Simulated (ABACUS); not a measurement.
HfS2:

```xyz
3
Lattice="3.6397 0.0000 0.0000 -1.8198 3.1520 0.0000 0.0000 0.0000 6.0556" Properties=species:S:1:pos:R:3 pbc="T T T"
Hf    0.0000    0.0000    0.0000
S     0.0000    2.1014    1.4294
S     1.8198    1.0507    4.6262
```

The cell is a database's computed one.

| Item | Value |
| --- | --- |
| Program | ABACUS 3.10.1 |
| Task | relaxation of cell and atoms |
| Functional | LDA |
| Potentials or basis | GBRV ultrasoft 1.5 LDA |
| Cutoff | 544 eV |
| Density cutoff | 4354 eV |
| Basis | plane waves |
| k mesh | 6 × 6 × 4 |
| Occupations | fermi-dirac, width 0.05 eV |
| Spin | no spin polarisation |

At the start: pressure -4.2 GPa; volume 23.16 Å³/atom.

Task: Where does the relaxation end?

Result: Over 14 steps the energy falls by 24.4 meV/atom and the volume is 20.64 Å³/atom (-10.9 %); space group P-3m1 (No. 164, to 0.05 Å).

Step by step:
```csv
step,energy change (eV),largest force (eV/Å),pressure (GPa),volume (Å³)
1,0.0000,0.2298,-4.17,69.47
2,0.0405,1.1169,6.71,63.38
3,-0.0371,0.2778,-0.20,66.90
4,-0.0371,0.2896,-0.13,66.86
5,-0.0439,0.2036,-0.15,66.41
6,-0.0481,0.0636,-0.19,65.72
7,-0.0522,0.0669,-0.12,65.30
8,-0.0631,0.0841,0.12,64.04
9,-0.0716,0.1045,0.93,61.53
10,-0.0659,0.2497,-1.50,61.89
11,-0.0726,0.0082,0.24,61.63
12,-0.0730,0.0111,0.06,61.85
13,-0.0731,0.0184,0.00,61.94
14,-0.0731,0.0044,0.07,61.93
```

Final structure:
```yaml
crystal:
  lattice:
    - [3.55925, 0.00000, 0.00000]
    - [-1.77962, 3.08240, 0.00000]
    - [0.00000, 0.00000, 5.64507]
  atoms:
    - { symbol: Hf, position: [0.00000, 0.00000, 0.00000] }
    - { symbol: S, position: [0.33333, 0.66667, 0.25554] }
    - { symbol: S, position: [0.66667, 0.33333, 0.74446] }
```

Caveat: there are fewer bands than atomic start orbitals, so a level may be missed at k points of high symmetry.

Cost: the LDA cell relaxation behind this (3 atoms in its input) took 23 min of wall time on 4 MPI ranks of Intel Xeon Platinum 8259CL (Skylake/Cascade Lake). The command was `OMP_NUM_THREADS=1 mpirun -np 4 abacus > log`. The host was shared, so the time is rough.
